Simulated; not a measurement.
Input and command of a plane-wave DFT calculation:

```yaml
crystal:
  lattice:
    - [0.0, 5.58579629, 5.58579629]
    - [5.58579629, 0.0, 5.58579629]
    - [5.58579629, 5.58579629, 0.0]
  atoms:
    - { symbol: Cs, position: [0.75, 0.75, 0.75] }
    - { symbol: Cs, position: [0.25, 0.25, 0.25] }
    - { symbol: Tl, position: [0.5, 0.5, 0.5] }
    - { symbol: Tl, position: [0.0, 0.0, 0.0] }
    - { symbol: Cl, position: [0.76670057, 0.23329943, 0.23329943] }
    - { symbol: Cl, position: [0.23329943, 0.23329943, 0.76670057] }
    - { symbol: Cl, position: [0.23329943, 0.76670057, 0.76670057] }
    - { symbol: Cl, position: [0.23329943, 0.76670057, 0.23329943] }
    - { symbol: Cl, position: [0.76670057, 0.23329943, 0.76670057] }
    - { symbol: Cl, position: [0.76670057, 0.76670057, 0.23329943] }
basis:
  ecutwfc: 420
kpoints:
  mp_grid: { grid: [4, 4, 4] }
hamiltonian:
  xc: pbe
scf:
  occupations: { method: gaussian, width: 0.1 }
  lower_state_search: "off"
output:
  forces: true
  stress: true
  eigenvalues: true
```

```bash
dft run input.yaml --threads 1 --pin off --max-ram 2560MiB --backend cpu --events-out ev --progress --plain --runs-dir out
```

Processor: Arm Neoverse V2, 1 thread, on a host shared with other jobs.

Q: Estimate time, memory and problem size.

A: About 8.4 s on 1 thread of Arm Neoverse V2, on a shared host, peak memory 0.57 GiB. It solves 53 bands at 8 k points (the mesh reduced by the symmetry that the task leaves, which can be less than the crystal's) with about 6855 plane waves, in 6 SCF iterations.
